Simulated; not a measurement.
BrCl (Cmcm) from a database structure, relaxed with r2SCAN+rVV10: space group Cmcm (No. 63), orthorhombic; conventional cell a = 6.392 Å, b = 4.568 Å, c = 7.702 Å, 28.11 Å³ an atom. Br is surrounded by 2 Cl at 2.40 Å; Cl is surrounded by 2 Br at 2.40 Å. One-shot G0W0@r2SCAN in a plane-wave code on a 4×4×2 mesh (contour deformation, no spin-orbit coupling), from an r2SCAN gap of 2.049 eV over the mesh points (the G0W0 gap is indirect on the mesh); the number N of bands summed and the screening cutoff rise together. (Simulation; spin polarisation is off.)

```
  N  cutoff (eV)  1000/N  G0W0 gap (eV)
196           80   5.102          3.727
436          140   2.294          3.787
```

**Lay a straight line in 1000/N through these rows.** The slope is -0.0214 eV per unit of 1000/N and the intercept 3.836 eV.

**Predict the gap at N = 791 (210 eV).** 3.836 + (-0.0214) × 1.264 = 3.809 eV; the run gives 3.801 eV, -0.008 eV from the line.

**With that run's result added, what limit do the last two rows suggest?** Their slope is (3.801 − 3.787)/(1.264 − 2.294) = -0.0136, which meets 1/N = 0 at 3.82 eV, against 3.836 eV from the first line. The slope flattens, so the first line overshoots; the k mesh isn't extrapolated.

Spin-orbit coupling is left out.

Run times: 3 timed runs behind this (inputs of 4 atoms) took 16 s to 5.5 min of wall time each, on 2 threads of AMD EPYC 9R45 (Zen 5). Launch command: `dft run input.yaml --threads 2 --pin off --max-ram 3686MiB --backend cpu --events-out ev --progress --plain --runs-dir out`. The hosts were shared, so the times are rough. The program was a development build.
